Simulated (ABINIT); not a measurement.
The system is HgSe.

```
Hg Se
1.0
     0.00000    2.90461    2.90461
     2.90461    0.00000    2.90461
     2.90461    2.90461    0.00000
Hg Se
1 1
Direct
  0.00000 0.00000 0.00000
  0.50000 0.50000 0.50000
```

Measurements of this composition are mostly on another form, of space group No. 216.

Base run:

* Program: ABINIT 10.8.3 (patched build)
* Functional: AM05
* Potentials or basis: JTH PAW PBE v2.0
* Cutoff: 626 eV
* k mesh: 8 × 8 × 8
* Occupations: fermi-dirac, width 0.05 eV
* Spin: no spin polarisation

Its results: band gap on the k mesh none (metal or under the smearing width); pressure -3.7 GPa.

Problem. After a change of settings the same cell gave: band gap on the k mesh none (metal or under the smearing width); pressure -6.2 GPa. Which change was it?
A. functional from AM05 to BLYP
B. functional from AM05 to PBE
C. functional from AM05 to PBEsol
D. functional from AM05 to LDA

Solution. D.

LDA binds more tightly than AM05, so the same cell stands under less pressure.

Caveats: the PAW data sets were made with another functional, which shifts forces and pressure a little.

Run times: 9 timed runs behind this (inputs of 2 atoms) needed 58 to 95 s of wall time each (median 75 s), on one thread of Arm Neoverse N1. Of these: PBE single point, 58 s; LDA single point, 64 s; AM05 single point, 74 s; BLYP single point, 77 s; PBEsol single point, 95 s. Each time covers all that its run computed. The hosts were shared with other jobs.
